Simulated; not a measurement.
Write the native input for the program that does the following.

```yaml
Task: single point
Functional: HSE06 form with a typed share of exact exchange
Potentials_or_basis: built-in PAW
Cutoff: "420 eV (not typed: the program's choice for these potentials)"
k_mesh: 5 × 5 × 3
Occupations: fermi-dirac, width 0.05 eV
Spin: no spin polarisation
Screening_1/Å: 0.6
Share_of_exact_exchange: 0.25
```

Sc2C:

```
CELL_PARAMETERS angstrom
3.33284 0.00000 0.00000
-1.66642 2.88632 0.00000
0.00000 0.00000 5.64987
ATOMIC_POSITIONS crystal
Sc 0.33333 0.66667 0.28244
Sc 0.66667 0.33333 0.71756
C 0.00000 0.00000 0.50000
```

The cell comes from a database or a generator and needn't be the stable form of this composition.

One way to write it, as run:

input.yaml

```yaml
crystal:
  lattice:
    - [3.3328371529, 0.0, 0.0]
    - [-1.6664185764, 2.8863216411, 0.0]
    - [0.0, 0.0, 5.64986816]
  atoms:
    - { symbol: Sc, position: [0.3333333333, 0.6666666667, 0.28243633] }
    - { symbol: Sc, position: [0.6666666667, 0.3333333333, 0.71756367] }
    - { symbol: C, position: [0.0, 0.0, 0.5] }
hamiltonian:
  xc: { exchange: pbe, correlation: pbe, exx: { coeff: 0.25, omega: 0.6 } }
  pseudopotentials: { kind: paw }
kpoints:
  mp_grid: { grid: [5, 5, 3] }
scf:
  occupations: { method: fermi_dirac, width: 0.05 }
output:
  forces: true
  stress: true
  eigenvalues: true
```

Potentials or basis: built-in PAW.

The run is started by

```sh
$ dft run input.yaml --threads 2 --pin off --max-ram 5632MiB --backend cpu --events-out ev --progress --plain --runs-dir out
```

Results of the run:

```json
{
  "Pressure": "-1.0 GPa",
  "Largest force": "0.291 eV/Å",
  "Band gap on the k mesh": "none (metal or under the smearing width)"
}
```

Caveat: the k mesh is coarse (spacing up to 0.44 Å⁻¹), so the values aren't converged, least of all with exact exchange; the PAW data sets come from PBE, with cores solved anew for the run's functional, which leaves a small shift of forces and pressure; the thresholds are loose for stress.

It took 16 s on 2 threads of Arm Neoverse V1, on a shared host, peak memory 0.83 GiB.
